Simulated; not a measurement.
Cell and atoms are relaxed with the symmetry kept. Start:

```
CELL_PARAMETERS angstrom
4.72800 0.00000 0.00000
0.00000 4.72800 0.00000
0.00000 0.00000 4.72800
ATOMIC_POSITIONS crystal
Ca 0.50000 0.50000 0.00000
Ca 0.00000 0.50000 0.50000
Ca 0.50000 0.00000 0.50000
Ge 0.00000 0.00000 0.00000
O 0.50000 0.50000 0.50000
```

Method: DFT PBE, scalar-relativistic, plane waves, PAW.

Plane waves to 420 eV, a k mesh through Γ of 8×8×8 on the computed 5-atom cell and Gaussian smearing (0.10 eV); no spin polarisation.

Problem. What does it relax to?

Solution. The volume increases by 0.10 Å³/atom to 21.24 Å³/atom, and the energy changes by under 0.1 meV/atom. Final structure:
```xyz
5
Lattice="4.7358 0.0000 0.0000 0.0000 4.7358 0.0000 0.0000 0.0000 4.7358" Properties=species:S:1:pos:R:3 pbc="T T T"
Ca    2.3679    2.3679    0.0000
Ca    0.0000    2.3679    2.3679
Ca    2.3679    0.0000    2.3679
Ge    0.0000    0.0000    0.0000
O     2.3679    2.3679    2.3679
```

Course of the relaxation (steps run on the plane waves of an earlier cell, and the basis is chosen afresh near the end, so energy and pressure can step there; trial steps that raised the energy were taken back; energies are free energies):

```
step E − E_final (meV/atom) P (GPa) V (Å³/atom)
   1                     0.1     0.30        21.14
   2                     0.1    -0.07        21.27
   3                     0.1     0.00        21.24
   4                     0.0     0.01        21.24
```

A run of the PBE cell relaxation behind this (5 atoms in its input) took 61 s of wall time on one thread of Intel Xeon at 2.5 GHz (Skylake/Cascade Lake), with a peak memory of 0.43 GiB. The command was `dft run input.yaml --threads 1 --pin off --max-ram 2560MiB --backend cpu --events-out ev --progress --plain --runs-dir out`. The host was shared with other jobs. The program was a development build.
